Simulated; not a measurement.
**A vibration from a frozen displacement in TaRu**

The calculation used DFT r2SCAN, scalar-relativistic, plane waves, PAW. Settings: plane waves to 500 eV, k-mesh 16×16×16 (Γ-centred), Gaussian smearing 0.15 eV. Spin–orbit coupling is left out, which matters for the heavy elements here. No spin polarisation. Energies are free energies at this smearing, counted from the undisturbed cell; pressure is positive in compression.

Zero of the scan (as given, not relaxed at this level; it stands at -7.6 GPa, and it needn't be the usual structure):

```
Ta Ru
1.0
     3.18700    0.00000    0.00000
     0.00000    3.18700    0.00000
     0.00000    0.00000    3.18700
Ta Ru
1 1
Direct
  0.50000 0.50000 0.50000
  0.00000 0.00000 0.00000
```

Every Ta atom is moved by x along the Cartesian unit vector (0.000, 0.000, 1.000); the cell and all other atoms stay fixed. The cell's volume is 32.37 Å³; the moved atoms weigh 180.948 u together and the others 101.070 u. Some rows repeat others by symmetry and weren't run.

| x (Å) | ΔE (meV/cell) | total force on the moved atoms along the move (eV/Å) | pressure (GPa) |
| --- | --- | --- | --- |
| -0.1000 | 19.50 | 0.3986 | -6.9180 |
| -0.0875 | 14.86 | 0.3450 | -7.0787 |
| -0.0750 | 10.87 | 0.2931 | -7.2183 |
| -0.0625 | 7.53 | 0.2425 | -7.3363 |
| -0.0500 | 4.80 | 0.1930 | -7.4328 |
| -0.0375 | 2.70 | 0.1442 | -7.5079 |
| -0.0250 | 1.20 | 0.0959 | -7.5615 |
| -0.0125 | 0.30 | 0.0479 | -7.5934 |
| 0.0000 | 0.00 | 0.0000 | -7.6041 |
| 0.0125 | 0.30 | -0.0479 | -7.5934 |
| 0.0250 | 1.20 | -0.0959 | -7.5615 |
| 0.0375 | 2.70 | -0.1442 | -7.5079 |
| 0.0500 | 4.80 | -0.1930 | -7.4328 |
| 0.0625 | 7.53 | -0.2425 | -7.3363 |
| 0.0750 | 10.87 | -0.2931 | -7.2183 |
| 0.0875 | 14.86 | -0.3450 | -7.0787 |
| 0.1000 | 19.50 | -0.3986 | -6.9180 |

Question: What frequency belongs to this motion?

Answer: The force constant is k = −dF/dx = 3.832 eV/Å², from the parabola through x = -0.0125, 0 and 0.0125. In every cell the moved atoms swing against the rest, so the mass is μ = m₁m₂/(m₁ + m₂) = 64.848 u, and ν̃ = 521.5 cm⁻¹ × √(|k|/μ) = 127 cm⁻¹, at this cell's pressure of -7.6 GPa. To first order in x, and within 1 %, the force on every atom lies along the move and, within each of the two groups, in proportion to the atom's mass, so this is itself a mode at the zone centre of this cell.

Question: How far does the harmonic law reach?

Answer: At x = -0.100 Å, kx²/2 = 19.16 meV against the computed 19.50 meV (+1.8 %): the well is still close to harmonic there.

In a metal these slopes depend on the k mesh and the smearing.

The energy rises on both sides of the undisplaced position and the force is always restoring, so this CsCl-type cell is stable against Ta and Ru moving rigidly against each other. Each displacement along a cube axis shortens four of the eight Ta-Ru contacts and lengthens the other four. The restoring force probably comes from short-range repulsion together with directional d-d bonding, and the slight hardening at larger amplitude fits the steeper repulsive side of those contacts. Cubic symmetry gives the same harmonic frequency for every direction of motion, and metallic screening removes any LO-TO splitting.

The pressure becomes less negative as the atoms move out, which means the mode softens as the cell expands. Contracting this stretched cell towards zero pressure should therefore raise the frequency.

The real alloy has the cubic structure only at high temperature and distorts martensitically on cooling. A stable optical mode doesn't contradict that, since the transformation involves a tetragonal lattice strain, which this scan at fixed cell shape doesn't probe.

Time and hardware: 9 of the runs behind this (r2SCAN single point; inputs of 2 atoms) took 6.6 s to 1.8 min of wall time each (median 94 s), on one thread of Intel Xeon Platinum 8488C (Sapphire Rapids) or Intel Xeon at 2.5 GHz (Skylake/Cascade Lake). Launch command: `dft run input.yaml --threads 1 --pin off --max-ram 2560MiB --backend cpu --events-out ev --progress --plain --runs-dir out`. The hosts were shared, so the times are rough. The program was a development build.
